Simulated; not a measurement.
CsCdCl3, one structure, two calculations

Cell: an entry of the Crystallography Open Database (COD), ions relaxed with PBE at fixed cell.

```cif
data_CsCdCl3
_symmetry_space_group_name_H-M 'P6_3/mmc'
_symmetry_Int_Tables_number 194
_cell_length_a 7.4180
_cell_length_b 7.4180
_cell_length_c 18.3900
_cell_angle_alpha 90.000
_cell_angle_beta 90.000
_cell_angle_gamma 120.000
loop_
_atom_site_label
_atom_site_type_symbol
_atom_site_symmetry_multiplicity
_atom_site_Wyckoff_symbol
_atom_site_fract_x
_atom_site_fract_y
_atom_site_fract_z
Cs1 Cs 4 f 0.3333 0.6667 0.0860
Cs5 Cs 2 b 0.0000 0.0000 0.2500
Cd7 Cd 4 f 0.3333 0.6667 0.8388
Cd11 Cd 2 a 0.0000 0.0000 0.0000
Cl13 Cl 6 h 0.5037 0.0073 0.2500
Cl19 Cl 12 k 0.8342 0.6684 0.0820
```

One atom of each set is listed.

First run. All values are calculated (DFT, PBE, plane waves and PAW, scalar-relativistic, 420 eV cutoff, Γ-centred 5×5×2 k-points, Fermi–Dirac smearing 0.02 eV), not measured.

```csv
site,V_zz (10²¹ V/m²),η
Cs1,0.78,0.00
Cs5,0.80,0.00
Cd7,-0.15,0.00
Cl13,-7.67,0.32
Cl19,13.95,0.01
```

Second run. The same atoms and settings, except that the functional is r2SCAN and the cutoff is 500 eV.

(1) Given the first result, estimate the second.

Answers

(1) 

| site | V_zz | η | change of V_zz |
| --- | --- | --- | --- |
| Cs1 | 0.72 | 0.00 | -0.06 |
| Cs5 | 0.94 | 0.00 | +0.14 |
| Cd7 | -0.091 | 0.00 | +0.06 |
| Cl13 | -6.94 | 0.31 | +0.73 |
| Cl19 | 12.53 | 0.01 | -1.42 |

The largest change of V_zz is on Cl19, from 13.95 to 12.53. In per cent, |V_zz| changes by -7 to +18 on Cs, -10 on Cl (all sites that start above 0.5). Sites with |V_zz| of 0.02 or less aren't listed.

Without spin–orbit coupling (the program notes it for Cd and Cs) the gradients can shift by some per cent, and by up to a factor of two, as the program warns.

Of two timed runs behind this (inputs of 30 atoms), the shorter took 4.4 min of wall time and the longer 6 min, on one thread of Intel Xeon Platinum 8488C (Sapphire Rapids). Launch command: `dft run input.yaml --threads 1 --pin off --max-ram 3072MiB --backend cpu --events-out ev --progress --plain --runs-dir out`. The hosts were shared, so the times are rough. The program was a development build.
